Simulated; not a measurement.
# GeSe2: the cost of one run

Program: an electronic-structure code. PAW datasets, plane waves. Computed at 0 K without zero-point motion; spin polarisation is off.

## Step 1: The structure to begin with

The unstrained cell was relaxed with r2SCAN; in each strained cell the atoms were relaxed again with r2SCAN. Names of k-points are those of the unstrained zone, where strain can split equivalent points. First state: no strain.

The symmetry is I-42d (No. 122, tetragonal); a = 5.958 Å, c = 9.540 Å in the conventional setting, 28.22 Å³ an atom. Around Ge lie 4 Se at 2.37 Å; around Se lie 2 Ge at 2.37 Å.

The structure in full:

```
Ge Se
1.0
    -2.97905    2.97905    4.77012
     2.97905   -2.97905    4.77012
     2.97905    2.97905   -4.77012
Ge Se
2 4
Direct
  0.75000 0.25000 0.50000
  0.00000 0.00000 0.00000
  0.63864 0.62500 0.51364
  0.37500 0.88864 0.01364
  0.87500 0.36136 0.98636
  0.11136 0.12500 0.48636
```

## Step 2: No strain: PBE

The input, input.yaml:

```yaml
crystal:
  lattice:
    - [-2.9790481995, 2.9790481995, 4.7701151931]
    - [2.9790481995, -2.9790481995, 4.7701151931]
    - [2.9790481995, 2.9790481995, -4.7701151931]
  atoms:
    - { symbol: Ge, position: [0.75, 0.25, 0.5] }
    - { symbol: Ge, position: [0.0, 0.0, 0.0] }
    - { symbol: Se, position: [0.6386409863, 0.625, 0.5136409863] }
    - { symbol: Se, position: [0.375, 0.8886409863, 0.0136409863] }
    - { symbol: Se, position: [0.875, 0.3613590137, 0.9863590137] }
    - { symbol: Se, position: [0.1113590137, 0.125, 0.4863590137] }
kpoints:
  mp_grid: { grid: [6, 6, 6] }
  band_path:
    path:
      - [0.0, 0.0, 0.0]
      - [0.0, 0.0, 0.5]
      - [0.25, 0.25, 0.25]
      - [0.0, 0.5, 0.0]
      - [0.5, 0.5, -0.5]
      - [0.3475073458, 0.6524926542, -0.3475073458]
      - [-0.3475073458, 0.3475073458, 0.3475073458]
      - [-0.1950146915, 0.1950146915, 0.5]
      - [0.5, 0.5, -0.1950146915]
      - [0.463542, 0.463542, -0.463542]
    npoints: 1
hamiltonian:
  xc: pbe
scf:
  occupations: { method: fermi_dirac, width: 0.02 }
  n_extra_bands: 5
output:
  forces: true
  stress: true
  eigenvalues: true
```

Command:

```console
$ dft run input.yaml --threads 4 --pin off --max-ram 4608MiB --backend cpu --events-out ev --progress --plain --runs-dir out
```

What time and memory should one allow on 4 threads of Intel Xeon at 2.50GHz (Skylake/Cascade Lake), shared host?

About 21 s, with a peak of 0.63 GiB.
